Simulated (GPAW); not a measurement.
# SiC (Moissanite 3C) (F-43m) in GPAW: a series of runs

Aim: see how the results for SiC (Moissanite 3C) move with the level of theory and the settings. Levels: PBE, r2SCAN, r2SCANh, SCAN, r2SCAN0. Tasks: dielectric tensor, one-shot levels on a semilocal density, hybrid scf.

All numbers are computed with GPAW 26.7.0; they aren't measurements. Logs are shortened: lines on timing, memory, paths and dates and some standing lists are left out, and cuts for length are marked. The log counts tension as positive stress, the text compression.

**Experimental background.**

From “Insight into the structural, elastic and electronic properties of a new orthorhombic 6O-SiC polytype”, 2020, pmc:7200658, for a bulk crystal of SiC: band gap 2.4 eV (indirect).

From “Infrared properties of SiC particles”, 1999, arxiv:astro-ph/9903031, for a bulk crystal of SiC: high-frequency dielectric constant 6.49.

The runs below are set against these values where they give the same quantity.

## 1. The crystal as given

The structure is cubic, space group F-43m (No. 216). The conventional cell has a = 4.358 Å, b = 4.358 Å, c = 4.358 Å, α = 90.00°, β = 90.00°, γ = 90.00°. Around Si (site symmetry -43m) lie 4 C at 1.89 Å. Around C (site symmetry -43m) lie 4 Si at 1.89 Å.

## 2. Dielectric tensor, PBE

run.py reads:

```python
import numpy as np
from ase.dft.bandgap import bandgap
from ase.io import read, write
from gpaw import GPAW, PW
from gpaw.response.df import DielectricFunction

atoms = read('POSCAR')

calc = GPAW(mode=PW(600),
            xc='PBE',
            kpts={'size': (8, 8, 8), 'gamma': True},
            occupations={'name': 'fermi-dirac', 'width': 0.001},
            nbands=11,
            convergence={'density': 1e-06},
            maxiter=150,
            txt='gpaw.txt')
atoms.calc = calc
energy = atoms.get_potential_energy()
calc.write('gs.gpw')
write('result.traj', atoms)
print(f'Energy: {energy:.6f} eV')
print('Fermi level:', round(calc.get_fermi_level(), 4), 'eV')
print(f'Gap: {bandgap(calc)[0]:.4f} eV, direct: {bandgap(calc, direct=True)[0]:.4f} eV')

for size in [(19, 19, 19), (26, 26, 26)]:
    name = 'x'.join(str(n) for n in size)
    dense = calc.fixed_density(kpts={'size': size, 'gamma': True},
                               nbands=26, convergence={'bands': 20},
                               update_fermi_level=True, txt=f'dense-{name}.txt')
    dense.write(f'{name}.gpw', mode='all')
    df = DielectricFunction(f'{name}.gpw', frequencies=np.array([0.0]), hilbert=False, eta=0.001,
                            ecut=80, nbands=20, intraband=False, txt=f'df-{name}.txt')
    for xc in ['RPA', 'ALDA', 'LR0.3']:
        for direction in ['x', 'y', 'z', [0, 1, 1], [1, 0, 1], [1, 1, 0]]:
            e0, e = df.get_macroscopic_dielectric_constant(xc=xc, direction=direction)
            print(f'{name} {xc} {direction}: {e0:.4f} without, {e:.4f} with local fields')
```

POSCAR reads:

```
SiC
1.0
    0.0000000000      2.1790000000      2.1790000000
    2.1790000000      0.0000000000      2.1790000000
    2.1790000000      2.1790000000      0.0000000000
Si C
1 1
Direct
    0.0000000000      0.0000000000      0.0000000000
    0.7500000000      0.7500000000      0.7500000000
```

Potentials or basis: GPAW PAW data sets (gpaw-data 1.2.1), pw.

On the command line:

```bash
OMP_NUM_THREADS=1 python run.py
```

gpaw.txt:

```text
__  _  _
 | _ |_)|_||  |
 |__||  | ||/\| - 26.7.0

Input parameters:
  mode=PW(ecut=600.0),
  convergence={'density': 1e-06},
  kpts=MonkhorstPack(size=(8, 8, 8), gamma=True),
  maxiter=150,
  nbands=11,
  occupations=Occupations(name='fermi-dirac', width=0.001),
  xc=XC(name='PBE')

Diagonalizing LCAO Hamiltonian
Converting LCAO to pw mode

                 C

       Si

Atoms  # Å, Bohr magnetons
|   | symbol |        x |        y |        z |    initial magnetic moments |
|---|--------|----------|----------|----------|-----------------------------|
| 0 |     Si | 0.000000 | 0.000000 | 0.000000 | ( 0.0000,  0.0000,  0.0000) |
| 1 |      C | 3.268500 | 3.268500 | 3.268500 | ( 0.0000,  0.0000,  0.0000) |

Unit cell  # Å
| periodic |        x |        y |        z |  lengths |    angles |
|----------|----------|----------|----------|----------|-----------|
|      yes | 0.000000 | 2.179000 | 2.179000 | 3.081571 | 60.000000 |
|      yes | 2.179000 | 0.000000 | 2.179000 | 3.081571 | 60.000000 |
|      yes | 2.179000 | 2.179000 | 0.000000 | 3.081571 | 60.000000 |

Number of symmetries: 24
Symmetry operations  # r_c * U_cc + t_c -> r_c
|    | kind |            matrix            |
|----|------|------------------------------|
|  0 |  E   |  1, 0, 0,  0, 1, 0,  0, 0, 1 |
|  1 |  σ   |  1, 0, 0,  0, 0, 1,  0, 1, 0 |
|  2 |  σ   |  1, 0,-1,  0, 1,-1,  0, 0,-1 |
|  3 |  C3  |  1, 0,-1,  0, 0,-1,  0, 1,-1 |
|  4 |  C3  |  1,-1, 0,  0,-1, 1,  0,-1, 0 |
|  5 |  σ   |  1,-1, 0,  0,-1, 0,  0,-1, 1 |
|  6 |  σ   |  0, 1, 0,  1, 0, 0,  0, 0, 1 |
|  7 |  C3  |  0, 1, 0,  0, 0, 1,  1, 0, 0 |
|  8 |  C2  |  0, 1,-1,  1, 0,-1,  0, 0,-1 |
|  9 |  S4  |  0, 1,-1,  0, 0,-1,  1, 0,-1 |
| 10 |  C3  |  0, 0, 1,  1, 0, 0,  0, 1, 0 |
| 11 |  σ   |  0, 0, 1,  0, 1, 0,  1, 0, 0 |
| 12 |  S4  |  0, 0,-1,  1, 0,-1,  0, 1,-1 |
| 13 |  C3  |  0, 0,-1,  0, 1,-1,  1, 0,-1 |
| 14 |  S4  |  0,-1, 1,  1,-1, 0,  0,-1, 0 |
| 15 |  C2  |  0,-1, 1,  0,-1, 0,  1,-1, 0 |
| 16 |  C3  |  0,-1, 0,  1,-1, 0,  0,-1, 1 |
| 17 |  S4  |  0,-1, 0,  0,-1, 1,  1,-1, 0 |
| 18 |  S4  | -1, 1, 0, -1, 0, 1, -1, 0, 0 |
| 19 |  C3  | -1, 1, 0, -1, 0, 0, -1, 0, 1 |
| 20 |  C3  | -1, 0, 1, -1, 1, 0, -1, 0, 0 |
| 21 |  S4  | -1, 0, 1, -1, 0, 0, -1, 1, 0 |
| 22 |  σ   | -1, 0, 0, -1, 1, 0, -1, 0, 1 |
| 23 |  C2  | -1, 0, 0, -1, 0, 1, -1, 1, 0 |

BZ-sampling:
  Number of BZ points: 512
  Number of IBZ points: 29

  Monkhorst-Pack size: [8, 8, 8]
  Monkhorst-Pack shift: [0.0625, 0.0625, 0.0625]

K-points  # in reciprocal-cell coordinates
|     |                                coordinates |     weight |
|-----|--------------------------------------------|------------|
|   0 | (  0.00000000,   0.00000000,   0.00000000) | 0.00195312 |
|   1 | (  0.12500000,   0.12500000,   0.00000000) | 0.01171875 |
|   2 | (  0.12500000,   0.12500000,   0.12500000) | 0.01562500 |
|   3 | (  0.25000000,   0.12500000,   0.12500000) | 0.02343750 |
|   4 | (  0.25000000,   0.25000000,   0.00000000) | 0.01171875 |
|   5 | (  0.25000000,   0.25000000,   0.12500000) | 0.04687500 |
|   6 | (  0.25000000,   0.25000000,   0.25000000) | 0.01562500 |
|   7 | (  0.37500000,   0.25000000,  -0.37500000) | 0.04687500 |
|   8 | (  0.37500000,   0.25000000,   0.12500000) | 0.04687500 |
|   9 | (  0.37500000,   0.25000000,   0.25000000) | 0.04687500 |
| ... |                                            |            |
|  28 | (  0.50000000,   0.50000000,   0.50000000) | 0.00781250 |

Plane wave coefficients: 701
Cutoff: 600.0 eV

Spin-components: 1 (collinear spins)
Bands:           11
Projectors:      10
Spin-degeneracy: 2
Datatype:        complex128

Density:
  Valence electrons: 8.0
  Components: 1
  Grid points: [18 18 18]
  Charge: 0.0  # |e|

Potential:
  Grid points: [18 18 18]

species:
  Si:
    name:    Silicon
    Z:       14.0
    valence: 4
    core:    10
    charge:  0.0  # [|e|]
    compensation charges:
      type: gauss
      rc: 0.33  # [Å]
      lmax: 2
    cutoffs:
      filter: 1.86  # [Å]
      core: 2.06  # [Å]
    projectors
    | kind |    occ | energy [eV] | rcut [Å] |
    |------|--------|-------------|----------|
    |   3s |  2.000 |     -10.812 |    1.058 |
    |   3p |  2.000 |      -4.081 |    1.058 |
    |    s |        |      16.399 |    1.058 |
    |    p |        |      23.130 |    1.058 |
    |    d |        |       0.000 |    1.058 |

    Using partial waves for Si as LCAO basis

  C:
    name:    Carbon
    Z:       6.0
    valence: 4
    core:    2
    charge:  0.0  # [|e|]
    compensation charges:
      type: gauss
      rc: 0.20  # [Å]
      lmax: 2
    cutoffs:
      filter: 1.14  # [Å]
      core: 1.14  # [Å]
    projectors
    | kind |    occ | energy [eV] | rcut [Å] |
    |------|--------|-------------|----------|
    |   2s |  2.000 |     -13.751 |    0.635 |
    |   2p |  2.000 |      -5.284 |    0.635 |
    |    s |        |      13.461 |    0.635 |
    |    p |        |      21.927 |    0.635 |
    |    d |        |       0.000 |    0.635 |

    Using partial waves for C as LCAO basis

Reference energy: -8913.972366  # eV

eigensolver:
  PPCG
  Converge bands: occupied
  niter=2

density mixing:
  MSR1-Mixer
  Pratt-step length: 0.05
  Maximum mixing coefficient: 0.75
  Old densities: 10
  SVD Regularization: 0.005
  Good broyden scale: 1.0
  Trust region scale: 1.0
  Backstep threshold: 4.0
  History deletion threshold: 6.0
  Fourier metric: weight=20.0, sigma=0.015

occupation numbers:
  Fermi-Dirac:
    width: 0.0010  # eV

poisson solver:
  ecut: 4800.0  # eV

xc functional:
  name: PBE with 2 nearest neighbor stencil

convergence criteria:
- Maximum integral of absolute [dens]ity change: 1e-06 electrons / valence electron
- Maximum [total energy] change in last 3 cyles: 0.0005 eV / valence electron
- Maximum integral of absolute [eigenst]ate change: 4e-08 eV^2 / valence electron
maximum number of iterations: 150

SCF iterations
|iter     | |      energy | eigst |  dens |
|---------|-|-------------|-------|-------|
|iter:   1| |  -16.588372 | -0.16 |       |
|iter:   2| |  -16.212610 | -2.46 | -0.56 |
|iter:   3| |  -14.961574 | -1.01 | -0.61 |
|iter:   4| |  -14.967258 | -2.95 | -1.32 |
|iter:   5| |  -14.970576 | -3.51 | -1.69 |
|iter:   6| |  -14.970642c| -5.51 | -2.68 |
|iter:   7| |  -14.970648c| -6.70 | -3.26 |
|iter:   8| |  -14.970648c| -8.33c| -4.13 |
|iter:   9| |  -14.970648c| -8.53c| -5.07 |
|iter:  10| |  -14.970648c| -9.44c| -5.69 |
|iter:  11| |  -14.970648c|-10.98c| -6.71c|

Converged in 11 steps
Energy contributions relative to reference atoms: (reference = -8913.972366)

Energy contributions:
  Kinetic:          16.274035
  Coulomb:         -13.701400
  Zero:             -0.018153
  External:          0.000000
  Xc:              -17.525131
  Entropy:          -0.000000
  Spinorbit:         0.000000
  ----------------------------
  Free energy:     -14.970648
  Extrapolated:    -14.970648

dipole moment: (-8.048356, -8.048356, -8.048356)  # |e|*Ang

Fermi level: 9.457
Eigenvalues  # (at kpt = [0.000, 0.000, 0.000])
| band index |      eig [eV] | occ [0-2] |
|------------|---------------|-----------|
|          0 |        -7.164 |     2.000 |
|          1 |         8.250 |     2.000 |
|          2 |         8.250 |     2.000 |
|          3 |         8.250 |     2.000 |
|          4 |        14.511 |     0.000 |
|          5 |        15.551 |     0.000 |
|          6 |        15.551 |     0.000 |
|          7 |        15.551 |     0.000 |
|          8 |        22.762 |     0.000 |
|          9 |        22.762 |     0.000 |
|         10 |        24.741 |     0.000 |

Gap: 1.349 eV
Transition (v -> c):
  (s=0, k=0, n=3, [0.00, 0.00, 0.00]) -> (s=0, k=24, n=4, [0.50, 0.50, 0.00])
Direct/indirect transitions are different
Direct gap: 4.542 eV
Transition at: (s=0, k=24, n=3, [0.50, 0.50, 0.00])
# Writing to gs.gpw (mode='')
```

It took 4.1 min on 1 thread of Arm Neoverse V1, shared host; peak memory 0.7 GiB.

What came out:

* Free energy: -14.9706 eV
* Band gap on the k mesh: 1.35 eV, indirect (least direct gap 4.54 eV)
* Electronic dielectric tensor (diagonal): 6.63

Electronic dielectric tensor:
```
6.63 0.00 0.00
0.00 6.63 0.00
0.00 0.00 6.63
```

Caveat: the long-wavelength limit can be off by a per cent or two.

## 3. One-shot levels on a semilocal density, r2SCAN

run.py reads:

```python
import numpy as np
from ase.dft.bandgap import bandgap
from ase.io import read, write
from ase.units import Ha
from gpaw import GPAW, PW
from gpaw.hybrids.energy import non_self_consistent_energy
from gpaw.new.pw.nschse import non_self_consistent_matrix_elements

atoms = read('POSCAR')

calc = GPAW(mode=PW(600),
            xc='MGGA_X_R2SCAN+MGGA_C_R2SCAN',
            kpts={'size': (7, 7, 7), 'gamma': True},
            occupations={'name': 'fermi-dirac', 'width': 0.001},
            nbands=11,
            convergence={'density': 1e-06, 'bands': 9},
            maxiter=150,
            txt='gpaw.txt')
atoms.calc = calc
energy = atoms.get_potential_energy()
calc.write('gs.gpw')
write('result.traj', atoms)
print(f'Energy: {energy:.6f} eV')
print('Fermi level:', round(calc.get_fermi_level(), 4), 'eV')
print(f'Gap: {bandgap(calc)[0]:.4f} eV, direct: {bandgap(calc, direct=True)[0]:.4f} eV')

calc.write('wfs.gpw', mode='all')
eps = calc.eigenvalues()
free = calc.get_potential_energy(force_consistent=True)
semilocal_x = free + calc.get_xc_difference('MGGA_X_R2SCAN')  # without correlation
exact_x = non_self_consistent_energy(calc, 'EXX').sum()
h_x = non_self_consistent_matrix_elements(GPAW('wfs.gpw').dft, 'MGGA_X_R2SCAN')
h_exx = non_self_consistent_matrix_elements(GPAW('wfs.gpw').dft, 'EXX')
shift = np.einsum('sknn->skn', h_exx - h_x).real * Ha
np.savetxt('shift.dat', shift[..., :9].reshape((-1, 9)), fmt='%.4f')
occupied = eps < calc.get_fermi_level()
for name, a in {'r2SCAN0': 0.25, 'r2SCANh': 0.1, 'r2SCAN50': 0.5, 'r2SCAN-EpsX': 0.151}.items():
    levels = (eps + a * shift)[..., :9]
    gap = levels[~occupied[..., :9]].min() - levels[occupied[..., :9]].max()
    print(f'{name}: share {a}, energy {free + a * (exact_x - semilocal_x):.6f} eV, gap {gap:.4f} eV')
```

POSCAR is that of step 2.

Potentials or basis: GPAW PAW data sets (gpaw-data 1.2.1), pw.

On the command line:

```bash
OMP_NUM_THREADS=1 python run.py
```

gpaw.txt:

```text
__  _  _
 | _ |_)|_||  |
 |__||  | ||/\| - 26.7.0

Input parameters:
  mode=PW(ecut=600.0),
  convergence={'density': 1e-06, 'bands': 9},
  kpts=MonkhorstPack(size=(7, 7, 7), gamma=True),
  maxiter=150,
  nbands=11,
  occupations=Occupations(name='fermi-dirac', width=0.001),
  xc=XC(name='MGGA_X_R2SCAN+MGGA_C_R2SCAN')

Diagonalizing LCAO Hamiltonian
Converting LCAO to pw mode

                 C

       Si

Atoms  # Å, Bohr magnetons
|   | symbol |        x |        y |        z |    initial magnetic moments |
|---|--------|----------|----------|----------|-----------------------------|
| 0 |     Si | 0.000000 | 0.000000 | 0.000000 | ( 0.0000,  0.0000,  0.0000) |
| 1 |      C | 3.268500 | 3.268500 | 3.268500 | ( 0.0000,  0.0000,  0.0000) |

Unit cell  # Å
| periodic |        x |        y |        z |  lengths |    angles |
|----------|----------|----------|----------|----------|-----------|
|      yes | 0.000000 | 2.179000 | 2.179000 | 3.081571 | 60.000000 |
|      yes | 2.179000 | 0.000000 | 2.179000 | 3.081571 | 60.000000 |
|      yes | 2.179000 | 2.179000 | 0.000000 | 3.081571 | 60.000000 |

Number of symmetries: 24
Symmetry operations  # r_c * U_cc + t_c -> r_c
|    | kind |            matrix            |
|----|------|------------------------------|
|  0 |  E   |  1, 0, 0,  0, 1, 0,  0, 0, 1 |
|  1 |  σ   |  1, 0, 0,  0, 0, 1,  0, 1, 0 |
|  2 |  σ   |  1, 0,-1,  0, 1,-1,  0, 0,-1 |
|  3 |  C3  |  1, 0,-1,  0, 0,-1,  0, 1,-1 |
|  4 |  C3  |  1,-1, 0,  0,-1, 1,  0,-1, 0 |
|  5 |  σ   |  1,-1, 0,  0,-1, 0,  0,-1, 1 |
|  6 |  σ   |  0, 1, 0,  1, 0, 0,  0, 0, 1 |
|  7 |  C3  |  0, 1, 0,  0, 0, 1,  1, 0, 0 |
|  8 |  C2  |  0, 1,-1,  1, 0,-1,  0, 0,-1 |
|  9 |  S4  |  0, 1,-1,  0, 0,-1,  1, 0,-1 |
| 10 |  C3  |  0, 0, 1,  1, 0, 0,  0, 1, 0 |
| 11 |  σ   |  0, 0, 1,  0, 1, 0,  1, 0, 0 |
| 12 |  S4  |  0, 0,-1,  1, 0,-1,  0, 1,-1 |
| 13 |  C3  |  0, 0,-1,  0, 1,-1,  1, 0,-1 |
| 14 |  S4  |  0,-1, 1,  1,-1, 0,  0,-1, 0 |
| 15 |  C2  |  0,-1, 1,  0,-1, 0,  1,-1, 0 |
| 16 |  C3  |  0,-1, 0,  1,-1, 0,  0,-1, 1 |
| 17 |  S4  |  0,-1, 0,  0,-1, 1,  1,-1, 0 |
| 18 |  S4  | -1, 1, 0, -1, 0, 1, -1, 0, 0 |
| 19 |  C3  | -1, 1, 0, -1, 0, 0, -1, 0, 1 |
| 20 |  C3  | -1, 0, 1, -1, 1, 0, -1, 0, 0 |
| 21 |  S4  | -1, 0, 1, -1, 0, 0, -1, 1, 0 |
| 22 |  σ   | -1, 0, 0, -1, 1, 0, -1, 0, 1 |
| 23 |  C2  | -1, 0, 0, -1, 0, 1, -1, 1, 0 |

BZ-sampling:
  Number of BZ points: 343
  Number of IBZ points: 20

  Monkhorst-Pack size: [7, 7, 7]
  Monkhorst-Pack shift: [0, 0, 0]

K-points  # in reciprocal-cell coordinates
|     |                                coordinates |     weight |
|-----|--------------------------------------------|------------|
|   0 | (  0.00000000,   0.00000000,   0.00000000) | 0.00291545 |
|   1 | (  0.14285714,   0.14285714,   0.00000000) | 0.01749271 |
|   2 | (  0.14285714,   0.14285714,   0.14285714) | 0.02332362 |
|   3 | (  0.28571429,   0.14285714,   0.14285714) | 0.03498542 |
|   4 | (  0.28571429,   0.28571429,   0.00000000) | 0.01749271 |
|   5 | (  0.28571429,   0.28571429,   0.14285714) | 0.06997085 |
|   6 | (  0.28571429,   0.28571429,   0.28571429) | 0.02332362 |
|   7 | (  0.42857143,  -0.28571429,  -0.28571429) | 0.03498542 |
|   8 | (  0.42857143,   0.28571429,  -0.42857143) | 0.13994169 |
|   9 | (  0.42857143,   0.28571429,  -0.28571429) | 0.06997085 |
| ... |                                            |            |
|  19 | (  0.42857143,   0.42857143,   0.42857143) | 0.02332362 |

Plane wave coefficients: 701
Cutoff: 600.0 eV

Spin-components: 1 (collinear spins)
Bands:           11
Projectors:      10
Spin-degeneracy: 2
Datatype:        complex128

Density:
  Valence electrons: 8.0
  Components: 1
  Grid points: [18 18 18]
  Charge: 0.0  # |e|

Potential:
  Grid points: [18 18 18]

species:
  Si:
    name:    Silicon
    Z:       14.0
    valence: 4
    core:    10
    charge:  0.0  # [|e|]
    compensation charges:
      type: gauss
      rc: 0.33  # [Å]
      lmax: 2
    cutoffs:
      filter: 1.86  # [Å]
      core: 2.06  # [Å]
    projectors
    | kind |    occ | energy [eV] | rcut [Å] |
    |------|--------|-------------|----------|
    |   3s |  2.000 |     -10.812 |    1.058 |
    |   3p |  2.000 |      -4.081 |    1.058 |
    |    s |        |      16.399 |    1.058 |
    |    p |        |      23.130 |    1.058 |
    |    d |        |       0.000 |    1.058 |

    Using partial waves for Si as LCAO basis

  C:
    name:    Carbon
    Z:       6.0
    valence: 4
    core:    2
    charge:  0.0  # [|e|]
    compensation charges:
      type: gauss
      rc: 0.20  # [Å]
      lmax: 2
    cutoffs:
      filter: 1.14  # [Å]
      core: 1.14  # [Å]
    projectors
    | kind |    occ | energy [eV] | rcut [Å] |
    |------|--------|-------------|----------|
    |   2s |  2.000 |     -13.751 |    0.635 |
    |   2p |  2.000 |      -5.284 |    0.635 |
    |    s |        |      13.461 |    0.635 |
    |    p |        |      21.927 |    0.635 |
    |    d |        |       0.000 |    0.635 |

    Using partial waves for C as LCAO basis

Reference energy: -8913.972366  # eV

eigensolver:
  PPCG
  Converge bands: 9
  niter=2

density mixing:
  MSR1-Mixer
  Pratt-step length: 0.05
  Maximum mixing coefficient: 0.75
  Old densities: 10
  SVD Regularization: 0.005
  Good broyden scale: 1.0
  Trust region scale: 1.0
  Backstep threshold: 4.0
  History deletion threshold: 6.0
  Fourier metric: weight=20.0, sigma=0.015

occupation numbers:
  Fermi-Dirac:
    width: 0.0010  # eV

poisson solver:
  ecut: 4800.0  # eV

xc functional:
  name: MGGA_X_R2SCAN+MGGA_C_R2SCAN with 2 nearest neighbor stencil

convergence criteria:
- Maximum integral of absolute [dens]ity change: 1e-06 electrons / valence electron
- Maximum [total energy] change in last 3 cyles: 0.0005 eV / valence electron
- Maximum integral of absolute [eigenst]ate change: 4e-08 eV^2 / valence electron
maximum number of iterations: 150

SCF iterations
|iter     | |      energy | eigst |  dens |
|---------|-|-------------|-------|-------|
|iter:   1| |  -21.713777 | +1.93 |       |
|iter:   2| |  -20.067380 | +0.77 | -0.58 |
|iter:   3| |  -19.094191 | -0.27 | -0.62 |
|iter:   4| |  -19.118381 | -1.94 | -1.36 |
|iter:   5| |  -19.123753 | -2.49 | -1.66 |
|iter:   6| |  -19.123854 | -4.26 | -2.57 |
|iter:   7| |  -19.123876c| -5.03 | -3.12 |
|iter:   8| |  -19.123878c| -6.31 | -3.93 |
|iter:   9| |  -19.123878c| -7.55c| -4.59 |
|iter:  10| |  -19.123878c| -8.40c| -5.54 |
|iter:  11| |  -19.123878c| -9.10c| -5.95 |
|iter:  12| |  -19.123878c| -9.98c| -6.95c|

Converged in 12 steps
Energy contributions relative to reference atoms: (reference = -8913.972366)

Energy contributions:
  Kinetic:          12.270540
  Coulomb:          -9.742140
  Zero:             -0.031355
  External:          0.000000
  Xc:              -21.620923
  Entropy:          -0.000000
  Spinorbit:         0.000000
  ----------------------------
  Free energy:     -19.123878
  Extrapolated:    -19.123878

dipole moment: (-8.063670, -8.063670, -8.063670)  # |e|*Ang

Fermi level: 8.401
Eigenvalues  # (at kpt = [0.000, 0.000, 0.000])
| band index |      eig [eV] | occ [0-2] |
|------------|---------------|-----------|
|          0 |        -8.057 |     2.000 |
|          1 |         8.125 |     2.000 |
|          2 |         8.125 |     2.000 |
|          3 |         8.125 |     2.000 |
|          4 |        15.024 |     0.000 |
|          5 |        15.988 |     0.000 |
|          6 |        15.988 |     0.000 |
|          7 |        15.988 |     0.000 |
|          8 |        23.307 |     0.000 |
|          9 |        23.307 |     0.000 |
|         10 |        25.899 |     0.000 |

Gap: 1.995 eV
Transition (v -> c):
  (s=0, k=0, n=3, [0.00, 0.00, 0.00]) -> (s=0, k=16, n=4, [0.43, 0.43, 0.00])
Direct/indirect transitions are different
Direct gap: 5.217 eV
Transition at: (s=0, k=16, n=3, [0.43, 0.43, 0.00])
# Writing to gs.gpw (mode='')

# Writing to wfs.gpw (mode='all')
```

Wall time 4.6 min (1 thread of Arm Neoverse V1, shared host); peak memory 0.34 GiB.

What came out:

```yaml
Free_energy: -19.1239 eV
Band_gap_on_the_k_mesh: 2.00 eV, indirect (least direct gap 5.22 eV)
```

Band gaps from one-shot exact exchange on these states (eV): r2scan0 3.41, r2scanh 2.56, r2scan50 4.82, r2scan_epsx 2.85

Caveat: energy and the plain gap are those of the semilocal run; the hybrids' values are one shot on its orbitals and mesh; an odd mesh through Γ misses points on the zone boundary, where band edges often lie.

(Continued in part 2 of 3.)
